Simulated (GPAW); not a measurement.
# ZrB2 (P6/mmm) in GPAW: a series of runs

Runs on ZrB2. Level: PBEsol. Tasks: relaxation of cell and atoms.

Everything below comes from runs of GPAW 26.7.0. Logs are shortened: lines on timing, memory, paths and dates and some standing lists are left out, and cuts for length are marked. The log counts tension as positive stress, the text compression.

### Step 1. The crystal as given

Symmetry: P6/mmm, No. 191, hexagonal system. Conventional cell: a = 3.170 Å, b = 3.170 Å, c = 3.533 Å, α = 90.00°, β = 90.00°, γ = 120.00°. Zr (site symmetry 6/mmm) has 12 B at 2.54 Å as nearest neighbours. B (site symmetry -6m2) is surrounded by 3 B at 1.83 Å.

### Step 2. Relaxation of cell and atoms, PBEsol

Input file run.py:

```python
from ase import Atoms
from ase.filters import FrechetCellFilter
from ase.io import write
from ase.optimize import BFGS
from gpaw import GPAW, PW, setup_paths

setup_paths.insert(0, '.')

atoms = Atoms(['Zr', 'B', 'B'],
              cell=[[3.17, 0.0, 0.0],
                    [-1.585, 2.74530053, 0.0],
                    [0.0, 0.0, 3.533]],
              scaled_positions=[[0.0, 0.0, 0.0],
                                [0.6666666667, 0.3333333333, 0.5],
                                [0.3333333333, 0.6666666667, 0.5]],
              pbc=True)

calc = GPAW(mode=PW(800),
            xc='PBEsol',
            kpts={'size': (7, 7, 6), 'gamma': True},
            occupations={'name': 'fermi-dirac', 'width': 0.05},
            nbands=20,
            convergence={'density': 1e-05, 'forces': 0.0001},
            maxiter=150,
            txt='gpaw.txt')
atoms.calc = calc
opt = BFGS(FrechetCellFilter(atoms), trajectory='relax.traj', logfile='-')
done = opt.run(fmax=0.02, steps=60)
calc.write('gs.gpw')
write('result.traj', atoms)
print('Converged:', done)
print('Cell:', atoms.cell.cellpar().round(4))
print('Volume:', round(atoms.get_volume(), 4))
print(atoms.get_scaled_positions().round(5))
```

Potentials or basis: PAW data sets generated in the run's folder for this functional, pw.

Run with:

```console
$ gpaw-setup -f PBEsol B Zr
$ OMP_NUM_THREADS=1 python run.py
```

gpaw.txt:

```text
__  _  _
 | _ |_)|_||  |
 |__||  | ||/\| - 26.7.0

Input parameters:
  mode=PW(ecut=800.0),
  convergence={'density': 1e-05, 'forces': 0.0001},
  kpts=MonkhorstPack(size=(7, 7, 6), gamma=True),
  maxiter=150,
  nbands=20,
  occupations=Occupations(name='fermi-dirac', width=0.05),
  xc=XC(name='PBEsol')

Diagonalizing LCAO Hamiltonian
Converting LCAO to pw mode

         B  B

       Zr

Atoms  # Å, Bohr magnetons
|   | symbol |         x |        y |        z |    initial magnetic moments |
|---|--------|-----------|----------|----------|-----------------------------|
| 0 |     Zr |  0.000000 | 0.000000 | 0.000000 | ( 0.0000,  0.0000,  0.0000) |
| 1 |      B |  1.585000 | 0.915100 | 1.766500 | ( 0.0000,  0.0000,  0.0000) |
| 2 |      B | -0.000000 | 1.830200 | 1.766500 | ( 0.0000,  0.0000,  0.0000) |

Unit cell  # Å
| periodic |         x |        y |        z |  lengths |     angles |
|----------|-----------|----------|----------|----------|------------|
|      yes |  3.170000 | 0.000000 | 0.000000 | 3.170000 |  90.000000 |
|      yes | -1.585000 | 2.745301 | 0.000000 | 3.170000 |  90.000000 |
|      yes |  0.000000 | 0.000000 | 3.533000 | 3.533000 | 120.000000 |

Number of symmetries: 24
Symmetry operations  # r_c * U_cc + t_c -> r_c
|    | kind |            matrix            |
|----|------|------------------------------|
|  0 |  σ   |  1, 1, 0,  0,-1, 0,  0, 0, 1 |
|  1 |  C2  |  1, 1, 0,  0,-1, 0,  0, 0,-1 |
|  2 |  C6  |  1, 1, 0, -1, 0, 0,  0, 0, 1 |
|  3 |  S6  |  1, 1, 0, -1, 0, 0,  0, 0,-1 |
|  4 |  E   |  1, 0, 0,  0, 1, 0,  0, 0, 1 |
|  5 |  σ   |  1, 0, 0,  0, 1, 0,  0, 0,-1 |
|  6 |  σ   |  1, 0, 0, -1,-1, 0,  0, 0, 1 |
|  7 |  C2  |  1, 0, 0, -1,-1, 0,  0, 0,-1 |
|  8 |  σ   |  0, 1, 0,  1, 0, 0,  0, 0, 1 |
|  9 |  C2  |  0, 1, 0,  1, 0, 0,  0, 0,-1 |
| 10 |  C3  |  0, 1, 0, -1,-1, 0,  0, 0, 1 |
| 11 |  S3  |  0, 1, 0, -1,-1, 0,  0, 0,-1 |
| 12 |  C6  |  0,-1, 0,  1, 1, 0,  0, 0, 1 |
| 13 |  S6  |  0,-1, 0,  1, 1, 0,  0, 0,-1 |
[... 218 lines left out ...]
         B  B

       Zr

Atoms  # Å, Bohr magnetons
|   | symbol |         x |        y |        z |    initial magnetic moments |
|---|--------|-----------|----------|----------|-----------------------------|
| 0 |     Zr | -0.000000 | 0.000000 | 0.000000 | ( 0.0000,  0.0000,  0.0000) |
| 1 |      B |  1.582850 | 0.913859 | 1.763498 | ( 0.0000,  0.0000,  0.0000) |
| 2 |      B | -0.000000 | 1.827718 | 1.763498 | ( 0.0000,  0.0000,  0.0000) |

Unit cell  # Å
| periodic |         x |        y |        z |  lengths |     angles |
|----------|-----------|----------|----------|----------|------------|
|      yes |  3.165701 | 0.000000 | 0.000000 | 3.165701 |  90.000000 |
|      yes | -1.582850 | 2.741577 | 0.000000 | 3.165701 |  90.000000 |
|      yes |  0.000000 | 0.000000 | 3.526996 | 3.526996 | 120.000000 |

Number of symmetries: 24
Symmetry operations  # r_c * U_cc + t_c -> r_c
|    | kind |            matrix            |
|----|------|------------------------------|
|  0 |  σ   |  1, 1, 0,  0,-1, 0,  0, 0, 1 |
|  1 |  C2  |  1, 1, 0,  0,-1, 0,  0, 0,-1 |
|  2 |  C6  |  1, 1, 0, -1, 0, 0,  0, 0, 1 |
|  3 |  S6  |  1, 1, 0, -1, 0, 0,  0, 0,-1 |
|  4 |  E   |  1, 0, 0,  0, 1, 0,  0, 0, 1 |
|  5 |  σ   |  1, 0, 0,  0, 1, 0,  0, 0,-1 |
|  6 |  σ   |  1, 0, 0, -1,-1, 0,  0, 0, 1 |
|  7 |  C2  |  1, 0, 0, -1,-1, 0,  0, 0,-1 |
|  8 |  σ   |  0, 1, 0,  1, 0, 0,  0, 0, 1 |
|  9 |  C2  |  0, 1, 0,  1, 0, 0,  0, 0,-1 |
| 10 |  C3  |  0, 1, 0, -1,-1, 0,  0, 0, 1 |
| 11 |  S3  |  0, 1, 0, -1,-1, 0,  0, 0,-1 |
| 12 |  C6  |  0,-1, 0,  1, 1, 0,  0, 0, 1 |
| 13 |  S6  |  0,-1, 0,  1, 1, 0,  0, 0,-1 |
[... 192 lines left out ...]
|         15 |        17.076 |     0.000 |
|         16 |        19.774 |     0.000 |
|        ... |               |           |
|         19 |        31.478 |     0.000 |

No gap
No difference between direct/indirect transitions

Stress tensor  # eV/Ang^3
|        x |        y |        z |
|----------|----------|----------|
| 0.021402 | 0.000000 | 0.000000 |
| 0.000000 | 0.021402 | 0.000000 |
| 0.000000 | 0.000000 | 0.028393 |

Forces  # eV/Ang
|        x |        y |       z |
|----------|----------|---------|
| -0.00000 |  0.00000 | 0.00000 |  # Zr   0
| -0.00000 |  0.00000 | 0.00000 |  # B    1
|  0.00000 | -0.00000 | 0.00000 |  # B    2
[... 7 lines left out ...]
Atoms  # Å, Bohr magnetons
|   | symbol |         x |        y |         z |    initial magnetic moments |
|---|--------|-----------|----------|-----------|-----------------------------|
| 0 |     Zr | -0.000000 | 0.000000 | -0.000000 | ( 0.0000,  0.0000,  0.0000) |
| 1 |      B |  1.575154 | 0.909415 |  1.752133 | ( 0.0000,  0.0000,  0.0000) |
| 2 |      B | -0.000000 | 1.818831 |  1.752133 | ( 0.0000,  0.0000,  0.0000) |

Unit cell  # Å
| periodic |         x |         y |        z |  lengths |     angles |
|----------|-----------|-----------|----------|----------|------------|
|      yes |  3.150307 | -0.000000 | 0.000000 | 3.150307 |  90.000000 |
|      yes | -1.575154 |  2.728246 | 0.000000 | 3.150307 |  90.000000 |
|      yes |  0.000000 | -0.000000 | 3.504266 | 3.504266 | 120.000000 |

Number of symmetries: 24
Symmetry operations  # r_c * U_cc + t_c -> r_c
|    | kind |            matrix            |
|----|------|------------------------------|
|  0 |  σ   |  1, 1, 0,  0,-1, 0,  0, 0, 1 |
|  1 |  C2  |  1, 1, 0,  0,-1, 0,  0, 0,-1 |
|  2 |  C6  |  1, 1, 0, -1, 0, 0,  0, 0, 1 |
|  3 |  S6  |  1, 1, 0, -1, 0, 0,  0, 0,-1 |
|  4 |  E   |  1, 0, 0,  0, 1, 0,  0, 0, 1 |
|  5 |  σ   |  1, 0, 0,  0, 1, 0,  0, 0,-1 |
|  6 |  σ   |  1, 0, 0, -1,-1, 0,  0, 0, 1 |
|  7 |  C2  |  1, 0, 0, -1,-1, 0,  0, 0,-1 |
|  8 |  σ   |  0, 1, 0,  1, 0, 0,  0, 0, 1 |
|  9 |  C2  |  0, 1, 0,  1, 0, 0,  0, 0,-1 |
| 10 |  C3  |  0, 1, 0, -1,-1, 0,  0, 0, 1 |
| 11 |  S3  |  0, 1, 0, -1,-1, 0,  0, 0,-1 |
| 12 |  C6  |  0,-1, 0,  1, 1, 0,  0, 0, 1 |
| 13 |  S6  |  0,-1, 0,  1, 1, 0,  0, 0,-1 |
[... 221 lines left out ...]
Atoms  # Å, Bohr magnetons
|   | symbol |         x |        y |         z |    initial magnetic moments |
|---|--------|-----------|----------|-----------|-----------------------------|
| 0 |     Zr | -0.000000 | 0.000000 | -0.000000 | ( 0.0000,  0.0000,  0.0000) |
| 1 |      B |  1.575440 | 0.909580 |  1.751987 | ( 0.0000,  0.0000,  0.0000) |
| 2 |      B | -0.000000 | 1.819161 |  1.751987 | ( 0.0000,  0.0000,  0.0000) |

Unit cell  # Å
| periodic |         x |        y |         z |  lengths |     angles |
|----------|-----------|----------|-----------|----------|------------|
|      yes |  3.150879 | 0.000000 |  0.000000 | 3.150879 |  90.000000 |
|      yes | -1.575440 | 2.728741 | -0.000000 | 3.150879 |  90.000000 |
|      yes |  0.000000 | 0.000000 |  3.503974 | 3.503974 | 120.000000 |

Number of symmetries: 24
Symmetry operations  # r_c * U_cc + t_c -> r_c
|    | kind |            matrix            |
|----|------|------------------------------|
|  0 |  σ   |  1, 1, 0,  0,-1, 0,  0, 0, 1 |
|  1 |  C2  |  1, 1, 0,  0,-1, 0,  0, 0,-1 |
|  2 |  C6  |  1, 1, 0, -1, 0, 0,  0, 0, 1 |
|  3 |  S6  |  1, 1, 0, -1, 0, 0,  0, 0,-1 |
|  4 |  E   |  1, 0, 0,  0, 1, 0,  0, 0, 1 |
|  5 |  σ   |  1, 0, 0,  0, 1, 0,  0, 0,-1 |
|  6 |  σ   |  1, 0, 0, -1,-1, 0,  0, 0, 1 |
|  7 |  C2  |  1, 0, 0, -1,-1, 0,  0, 0,-1 |
|  8 |  σ   |  0, 1, 0,  1, 0, 0,  0, 0, 1 |
|  9 |  C2  |  0, 1, 0,  1, 0, 0,  0, 0,-1 |
| 10 |  C3  |  0, 1, 0, -1,-1, 0,  0, 0, 1 |
| 11 |  S3  |  0, 1, 0, -1,-1, 0,  0, 0,-1 |
| 12 |  C6  |  0,-1, 0,  1, 1, 0,  0, 0, 1 |
| 13 |  S6  |  0,-1, 0,  1, 1, 0,  0, 0,-1 |
[... 144 lines left out ...]
SCF iterations
|iter     | |      energy | eigst |  dens |force |
|---------|-|-------------|-------|-------|------|
|iter:   1| |  -25.423113 | -4.27 |       |      |
|iter:   2| |  -25.423112 | -6.35 | -3.81 |      |
|iter:   3| |  -25.423109c| -6.74 | -3.85 |      |
|iter:   4| |  -25.423109c| -8.18c| -4.45 |      |
|iter:   5| |  -25.423109c| -9.10c| -4.84 |      |
|iter:   6| |  -25.423109c| -8.80c| -5.45c|      |
|iter:   7| |  -25.423109c|-10.07c| -6.19c|-16.27c|

Converged in 7 steps
Energy contributions relative to reference atoms: (reference = -99169.565572)

Energy contributions:
  Kinetic:          19.425646
  Coulomb:         -18.043523
  Zero:              0.389598
  External:          0.000000
  Xc:              -27.193411
  Entropy:          -0.002838
  Spinorbit:         0.000000
  ----------------------------
  Free energy:     -25.424528
  Extrapolated:    -25.423109
[... 50 lines left out ...]
Atoms  # Å, Bohr magnetons
|   | symbol |         x |        y |         z |    initial magnetic moments |
|---|--------|-----------|----------|-----------|-----------------------------|
| 0 |     Zr | -0.000000 | 0.000000 | -0.000000 | ( 0.0000,  0.0000,  0.0000) |
| 1 |      B |  1.576762 | 0.910344 |  1.750054 | ( 0.0000,  0.0000,  0.0000) |
| 2 |      B | -0.000000 | 1.820688 |  1.750054 | ( 0.0000,  0.0000,  0.0000) |

Unit cell  # Å
| periodic |         x |         y |         z |  lengths |     angles |
|----------|-----------|-----------|-----------|----------|------------|
|      yes |  3.153524 |  0.000000 |  0.000000 | 3.153524 |  90.000000 |
|      yes | -1.576762 |  2.731032 | -0.000000 | 3.153524 |  90.000000 |
|      yes |  0.000000 | -0.000000 |  3.500108 | 3.500108 | 120.000000 |

Number of symmetries: 24
Symmetry operations  # r_c * U_cc + t_c -> r_c
|    | kind |            matrix            |
|----|------|------------------------------|
|  0 |  σ   |  1, 1, 0,  0,-1, 0,  0, 0, 1 |
|  1 |  C2  |  1, 1, 0,  0,-1, 0,  0, 0,-1 |
|  2 |  C6  |  1, 1, 0, -1, 0, 0,  0, 0, 1 |
|  3 |  S6  |  1, 1, 0, -1, 0, 0,  0, 0,-1 |
|  4 |  E   |  1, 0, 0,  0, 1, 0,  0, 0, 1 |
|  5 |  σ   |  1, 0, 0,  0, 1, 0,  0, 0,-1 |
|  6 |  σ   |  1, 0, 0, -1,-1, 0,  0, 0, 1 |
|  7 |  C2  |  1, 0, 0, -1,-1, 0,  0, 0,-1 |
|  8 |  σ   |  0, 1, 0,  1, 0, 0,  0, 0, 1 |
|  9 |  C2  |  0, 1, 0,  1, 0, 0,  0, 0,-1 |
| 10 |  C3  |  0, 1, 0, -1,-1, 0,  0, 0, 1 |
| 11 |  S3  |  0, 1, 0, -1,-1, 0,  0, 0,-1 |
| 12 |  C6  |  0,-1, 0,  1, 1, 0,  0, 0, 1 |
| 13 |  S6  |  0,-1, 0,  1, 1, 0,  0, 0,-1 |
[... 192 lines left out ...]
|         15 |        17.305 |     0.000 |
|         16 |        20.049 |     0.000 |
|        ... |               |           |
|         19 |        31.980 |     0.000 |

No gap
No difference between direct/indirect transitions

Stress tensor  # eV/Ang^3
|         x |        y |        z |
|-----------|----------|----------|
|  0.000342 | 0.000000 | 0.000000 |
| -0.000000 | 0.000342 | 0.000000 |
|  0.000000 | 0.000000 | 0.001495 |

Forces  # eV/Ang
|        x |        y |       z |
|----------|----------|---------|
|  0.00000 |  0.00000 | 0.00000 |  # Zr   0
| -0.00000 |  0.00000 | 0.00000 |  # B    1
|  0.00000 | -0.00000 | 0.00000 |  # B    2

# Writing to gs.gpw (mode='')
```

Wall time 82 s (1 thread of Arm Neoverse V1, shared host); peak memory 0.24 GiB.

What came out:

```yaml
Free_energy: -25.4247 eV
Relaxed_volume: 10.05 Å³/atom
Relaxed_cell: a = 3.154 Å, b = 3.154 Å, c = 3.500 Å, α = 90.00°, β = 90.00°, γ = 120.00°
Space_group_after_relaxing_to_0.05_Å: P6/mmm (No. 191)
Energy_gained_by_relaxing: 3.0 meV/atom
Ionic_steps: 5
Pressure_after_relaxing: -0.1 GPa
Band_gap_on_the_k_mesh: none (metal or under the smearing width)
```

Step by step:
```tsv
step	energy change (eV)	largest force (eV/Å)	pressure (GPa)	volume (Å³)
1	0.0000	0.0000	-4.83	30.75
2	-0.0036	0.0000	-3.80	30.61
3	-0.0089	0.0000	0.13	30.12
4	-0.0089	0.0000	0.06	30.13
5	-0.0091	0.0000	-0.12	30.14
```

Final structure:
```
CELL_PARAMETERS angstrom
3.15352 0.00000 0.00000
-1.57676 2.73103 0.00000
0.00000 0.00000 3.50011
ATOMIC_POSITIONS crystal
Zr 0.00000 0.00000 0.00000
B 0.66667 0.33333 0.50000
B 0.33333 0.66667 0.50000
```

Caveat: the real-space grid changes only in steps as the cell moves.

### Step 3. Relaxation of cell and atoms, PBEsol, target pressure 2 GPa, at which the enthalpy is minimised

run.py, as its differences from that of step 2:

```diff
@@ -4,2 +4,3 @@
 from ase.optimize import BFGS
+from ase.units import GPa
 from gpaw import GPAW, PW, setup_paths
@@ -26,3 +27,3 @@
 atoms.calc = calc
-opt = BFGS(FrechetCellFilter(atoms), trajectory='relax.traj', logfile='-')
+opt = BFGS(FrechetCellFilter(atoms, scalar_pressure=2 * GPa), trajectory='relax.traj', logfile='-')
 done = opt.run(fmax=0.02, steps=60)
```

Potentials or basis: PAW data sets generated in the run's folder for this functional, pw.

Run with:

```console
$ gpaw-setup -f PBEsol B Zr
$ OMP_NUM_THREADS=1 python run.py
```

It took 92 s on 1 thread of Arm Neoverse V1, shared host; peak memory 0.24 GiB.

The run converged. Its results:

* Free energy: -25.4232 eV
* Relaxed volume: 9.97 Å³/atom
* Relaxed cell: a = 3.146 Å, b = 3.146 Å, c = 3.490 Å, α = 90.00°, β = 90.00°, γ = 120.00°
* Space group after relaxing (to 0.05 Å): P6/mmm (No. 191)
* Energy change on relaxing (the enthalpy is what falls): -2.5 meV/atom
* Ionic steps: 6
* Pressure after relaxing: 1.9 GPa
* Band gap on the k mesh: none (metal or under the smearing width)

Stress tensor (GPa, compression positive):
```
1.89 0.00 0.00
0.00 1.89 0.00
0.00 0.00 1.76
```

Step by step:
| step | energy change (eV) | largest force (eV/Å) | pressure (GPa) | volume (Å³) |
| --- | --- | --- | --- | --- |
| 1 | 0.0000 | 0.0000 | -4.83 | 30.75 |
| 2 | -0.0047 | 0.0000 | -3.37 | 30.55 |
| 3 | -0.0069 | 0.0000 | 2.20 | 29.88 |
| 4 | -0.0071 | 0.0000 | 2.05 | 29.89 |
| 5 | -0.0076 | 0.0000 | 1.82 | 29.92 |
| 6 | -0.0076 | 0.0000 | 1.85 | 29.91 |

Final structure:
```cif
data_structure
_symmetry_space_group_name_H-M 'P 1'
_symmetry_Int_Tables_number 1
_cell_length_a 3.1460
_cell_length_b 3.1460
_cell_length_c 3.4896
_cell_angle_alpha 90.000
_cell_angle_beta 90.000
_cell_angle_gamma 120.000
_cell_volume 29.91
loop_
_atom_site_label
_atom_site_type_symbol
_atom_site_fract_x
_atom_site_fract_y
_atom_site_fract_z
_atom_site_occupancy
Zr1 Zr 0.00000 0.00000 0.00000 1
B1 B 0.66667 0.33333 0.50000 1
B2 B 0.33333 0.66667 0.50000 1
```

Levels at points of the mesh, in eV from the Fermi level:
```tsv
k point	band 6	band 7	band 8	band 9	band 10	band 11	band 12	band 13
(0.00, 0.00, 0.00)	-2.51	-2.51	-2.47	-2.08	3.71	3.71	4.56	4.56
(0.00, 0.00, 0.50)	-6.85	-0.78	-0.78	0.47	0.47	0.98	0.98	2.16
```

Caveat: the real-space grid changes only in steps as the cell moves.

(Continued in part 2 of 2.)
